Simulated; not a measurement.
# Run record: TaCo₂

We look at TaCo₂: a measured crystal structure (space group Fd-3m), with 6 atoms per cell. Source: COD entry 1525074; the sample's temperature and pressure aren't taken into account, and it need not be the stable phase.

These are results of an electronic-structure code, DFT, PBE, PAW, plane waves, scalar-relativistic, not measurements.

Input:

```yaml
crystal:
  lattice:
    - [0.0, 3.355, 3.355]
    - [3.355, 0.0, 3.355]
    - [3.355, 3.355, 0.0]
  atoms:
    - { symbol: Co, position: [0.125, 0.125, 0.125], spin: 3.0 }
    - { symbol: Co, position: [0.625, 0.125, 0.125], spin: 3.0 }
    - { symbol: Co, position: [0.125, 0.125, 0.625], spin: 3.0 }
    - { symbol: Co, position: [0.125, 0.625, 0.125], spin: 3.0 }
    - { symbol: Ta, position: [0.5, 0.5, 0.5] }
    - { symbol: Ta, position: [0.75, 0.75, 0.75] }
magnetization:
  spin_polarized: true
hamiltonian:
  xc: pbe
  pseudopotentials: { kind: paw }
basis:
  ecutwfc: 420
kpoints:
  mp_grid: { grid: [6, 6, 6] }
scf:
  occupations: { method: gaussian, width: 0.1 }
output:
  forces: true
  stress: true
```

The run was started with:
```sh
dft run input.yaml --threads 2 --pin off --max-ram 5120MiB --backend cpu --events-out ev --progress --plain --runs-dir out
```

Program output, abridged:

```
Pseudopotentials: kind: paw
Pseudopotential: Co, paw, valence charge 17, recommended cutoff 420 eV (normal), Co.paw
Pseudopotential: Ta, paw, valence charge 13, recommended cutoff 420 eV (normal), Ta.paw
Functional definition: PBE
Crystal: 6 atoms, lattice volume = 75.528 Å³
Basis set: ecut = 420 eV, 1459 PW (Γ), exchange–correlation on 64×64×64 points (8 copies of the dense FFT grid, shifted against one another)
Bands: 64, of which v1, the nominal top of the filled ones, is band 47 counted from 1 (46 counted from 0)
Symmetry: 48 space group operations
Space group: Fd-3m (ITA 227), of the structure as read, at distance tolerance 4.2e-5 Å
Magnetic group: BNS 227.128 (UNI 1630), of the structure as read, at distance tolerance 4.2e-5 Å
k-points: 16 of 216
Non-local potential: Co, projectors of the file, l = 0: 3, l = 1: 2, l = 2: 3, l = 3: 1
Non-local potential: Ta, projectors of the file, l = 0: 3, l = 1: 2, l = 2: 2, l = 3: 1
Initial density: superposition of atomic densities (chi_scale 0.1, normalization cell)
Starting moments: Σ|m| = 12 μB on 4 of 6 sites
Initial wavefunctions: pseudopotential atomic-orbital guess
Functional: x = pbe(κ = 0.804, μ = 0.2195149727645171), c = pbe(β = 0.06672455060314922)
SCF iter   1: F=—  HF=-40372.586461 eV  |F-HF|=—  |Δ(HF+E_count)|=         —  Δρ=2.57e-1 (↑2.57e-1 ↓1.52e-1)  dr2=7.10e0  dr2_m=2.83e1  M=3.412 μB ∫|m|=4.205 μB  β_m=0.30  ethr=3.10e-3  ⟨swp⟩=5.6  Hψ=6274  notcnv=0  defer=23
Mixer restart at iter 1: flushing history
preconditioner: auto → Kerker (q_TF=auto, 2.830 Å⁻¹)  [metal: Δε(μ)=0.040 eV  Ē_g=7.582 eV  σ=0.100 eV  W_gap=0.22  n_scr=26 (ndim 8)  ℏωp=29.0 eV  f_vac=0.000  D(μ)=9.17/eV (n_scr^D=136)]
spin=Collinear: Kerker preconditioning applied to the charge; magnetization (m = ρ↑ − ρ↓) channel mixes plain (no charge-response kernel on spin).
SCF iter   2: F=—  HF=-40368.866342 eV  |F-HF|=—  |Δ(HF+E_count)|=    3.72e0  Δρ=1.75e-1 (↑1.67e-1 ↓1.75e-1)  dr2=3.83e0  dr2_m=1.98e1  M=2.382 μB ∫|m|=3.351 μB  β_m=0.65  ethr=3.10e-3  ⟨swp⟩=2.1  Hψ=3332  notcnv=0  defer=238
SCF iter   3: F=—  HF=-40371.471223 eV  |F-HF|=—  |Δ(HF+E_count)|=    2.60e0  Δρ=8.26e-2 (↑8.26e-2 ↓3.09e-2)  dr2=1.45e0  dr2_m=2.01e0  M=1.837 μB ∫|m|=2.580 μB  β_m=0.75  ethr=3.10e-3  ⟨swp⟩=3.0  Hψ=3582  notcnv=0  defer=238
SCF iter   4: F=—  HF=-40370.640111 eV  |F-HF|=—  |Δ(HF+E_count)|=   8.31e-1  Δρ=2.35e-2 (↑1.69e-2 ↓2.35e-2)  dr2=1.16e0  dr2_m=1.12e-2  M=1.132 μB ∫|m|=1.719 μB  β_m=0.71  ethr=1.54e-3  ⟨swp⟩=3.0  Hψ=3920  notcnv=0  defer=227
SCF iter   5: F=—  HF=-40370.446252 eV  |F-HF|=—  |Δ(HF+E_count)|=   1.94e-1  Δρ=7.68e-3 (↑7.45e-3 ↓7.68e-3)  dr2=1.07e-1  dr2_m=7.39e-4  M=1.458 μB ∫|m|=1.861 μB  β_m=0.85  ethr=1.23e-3  ⟨swp⟩=2.0  Hψ=2906  notcnv=0  defer=222
SCF iter   6: F=—  HF=-40370.484534 eV  |F-HF|=—  |Δ(HF+E_count)|=   3.83e-2  Δρ=7.46e-3 (↑3.67e-3 ↓7.46e-3)  dr2=7.04e-2  dr2_m=3.78e-3  M=1.495 μB ∫|m|=1.843 μB  β_m=0.93  ethr=1.14e-4  ⟨swp⟩=2.0  Hψ=2528  notcnv=0  defer=223
SCF iter   7: F=—  HF=-40370.487561 eV  |F-HF|=—  |Δ(HF+E_count)|=   3.03e-3  Δρ=8.75e-4 (↑5.33e-4 ↓8.75e-4)  dr2=4.49e-4  dr2_m=2.45e-4  M=1.497 μB ∫|m|=1.816 μB  β_m=0.96  ethr=7.49e-5  ⟨swp⟩=2.1  Hψ=2776  notcnv=0  defer=240
SCF iter   8: F=—  HF=-40370.487766 eV  |F-HF|=—  |Δ(HF+E_count)|=   2.05e-4  Δρ=1.89e-4 (↑1.48e-4 ↓1.89e-4)  dr2=2.21e-5  dr2_m=1.19e-5  M=1.508 μB ∫|m|=1.802 μB  β_m=0.98  ethr=4.78e-7  ⟨swp⟩=2.1  Hψ=3543  notcnv=0  defer=240
SCF iter   9: F=—  HF=-40370.487796 eV  |F-HF|=—  |Δ(HF+E_count)|=   2.98e-5  Δρ=1.49e-4 (↑1.49e-4 ↓3.40e-5)  dr2=1.38e-5  dr2_m=3.97e-6  M=1.514 μB ∫|m|=1.792 μB  β_m=0.99  ethr=2.35e-8  ⟨swp⟩=2.0  Hψ=2993  notcnv=0  defer=240
SCF iter  10: F=—  HF=-40370.487799 eV  |F-HF|=—  |Δ(HF+E_count)|=   3.14e-6  Δρ=1.02e-4 (↑1.02e-4 ↓1.24e-5)  dr2=7.04e-6  dr2_m=1.78e-6  M=1.514 μB ∫|m|=1.787 μB  β_m=1.00  ethr=1.47e-8  ⟨swp⟩=1.4  Hψ=2110  notcnv=0  defer=240
SCF iter  11: F=—  HF=-40370.487799 eV  |F-HF|=—  |Δ(HF+E_count)|=   7.73e-8  Δρ=2.98e-5 (↑2.98e-5 ↓1.33e-5)  dr2=1.17e-6  dr2_m=5.22e-8  M=1.513 μB ∫|m|=1.783 μB  β_m=0.97  ethr=7.49e-9  ⟨swp⟩=1.5  Hψ=2266  notcnv=0  defer=240
SCF iter  12: F=—  HF=-40370.487799 eV  |F-HF|=—  |Δ(HF+E_count)|=   1.48e-7  Δρ=5.39e-6 (↑3.96e-6 ↓5.39e-6)  dr2=3.81e-9  dr2_m=1.43e-8  M=1.513 μB ∫|m|=1.783 μB  β_m=0.97  ethr=1.24e-9  ⟨swp⟩=1.5  Hψ=2294  notcnv=0  defer=240
SCF iter  13: F=-40370.487799 eV  HF=-40370.487799 eV  |F-HF|=8.89e-9  |Δ(HF+E_count)|=   1.99e-9  Δρ=2.41e-6 (↑1.52e-6 ↓2.41e-6)  dr2=1.01e-8  dr2_m=2.61e-10  M=1.513 μB ∫|m|=1.783 μB  ethr=4.05e-12  ⟨swp⟩=1.1  Hψ=5719  notcnv=0
SCF 1 converged in 13 iterations: F = -40370.487799 eV  dr2 = 1.01e-8
  greatest PAW one-centre occupation: 1.000 electrons in one spin orbital (limit 2), on the Co atom at site 3 (counted from 0), in its partial waves of l = 0
SCF converged after 13 iterations
Magnetization: 1.5127 μB (47.7564 up, 46.2436 down)
Absolute magnetization: 1.7828 μB (∫|ρ↑−ρ↓|, with the PAW one-centre terms)
Spin contamination: 0.0474 ħ² per cell (⟨S²⟩ above its minimum at these occupations)
Per-site moments (μB) at R_I (Å): [(0.4060, 0.9785), (0.4060, 0.9785), (0.4060, 0.9785), (0.4060, 0.9785), (-0.0419, 1.1475), (-0.0419, 1.1475)]
Free energy (F): -40370.487799 eV
Harris-Foulkes:  -40370.487799 eV  (|F-HF|=8.89e-9)
Internal energy: -40370.450432 eV  (E = F + TS)
E sigma→0 (E₀):  -40370.469116 eV
Entropy (-TS):   -0.037366 eV (-6.228 meV/atom)
Fermi energy:    20.046430 eV
--- Per-component energies (eV) ---
  E_band       = -1077.345417
  E_kinetic    = 2556.986312
  E_local      = -13664.277355  (includes V_loc(G=0)·N_el)
  E_nonlocal   = 1831.577870
  E_hartree    = 5802.398206
  E_xc         = -1078.218793
  E_vxc        = -1235.991717  (∫ρ·V_xc dr)
  E_paw        = -22846.790464  (= ΣΔE_a)
  E_vpaw       = -2170.424397  (= ΣTr[D̂ρ^β])
  E_aug_tail   = 0.000555  (compensation charges beyond the density's cutoff)
  E_ewald      = -12972.126764
  E_smearing   = -0.037366  (= −TS)
  E_closure    = 0.000000  (closes the sum)
  Σ components = -40370.487799   (vs F -40370.487799, Δ=0.00e0)
--- Forces (eV/Å), atoms counted from 1 ---
  atom   1  Co     0.00000000    -0.00000000     0.00000000
  atom   2  Co     0.00000000     0.00000000     0.00000000
  atom   3  Co     0.00000000    -0.00000000    -0.00000000
  atom   4  Co     0.00000000    -0.00000000    -0.00000000
  atom   5  Ta    -0.00000000     0.00000000    -0.00000000
  atom   6  Ta    -0.00000000     0.00000000     0.00000000
  max |Σ_I F_I| component: 8.10e-18 eV/Å
--- Stress (GPa, compression-positive) ---
        1.861112      -0.000000       0.000000
       -0.000000       1.861112       0.000000
        0.000000       0.000000       1.861112
  P = ⅓ Tr σ = 1.8611 GPa (18.611 kbar)
```

Among 15 converged runs of this cell from various starts and settings, this end is the lowest found. Sign patterns typed on Co1 Co2 Co3 Co4: ++++, +---, +-+-, ++-+, 000+; other orders that fit weren't typed.

A small moment in a metal is sensitive to the mesh and the smearing. The mesh is too coarse to rank close states of a metal with certainty: differences of some tens of meV/atom may change, at times in sign.

The run took 18 s on 2 threads of Intel(R) Xeon(R) Processor @ 2.50GHz (Skylake/Cascade Lake) (shared host), peak memory 0.52 GiB.
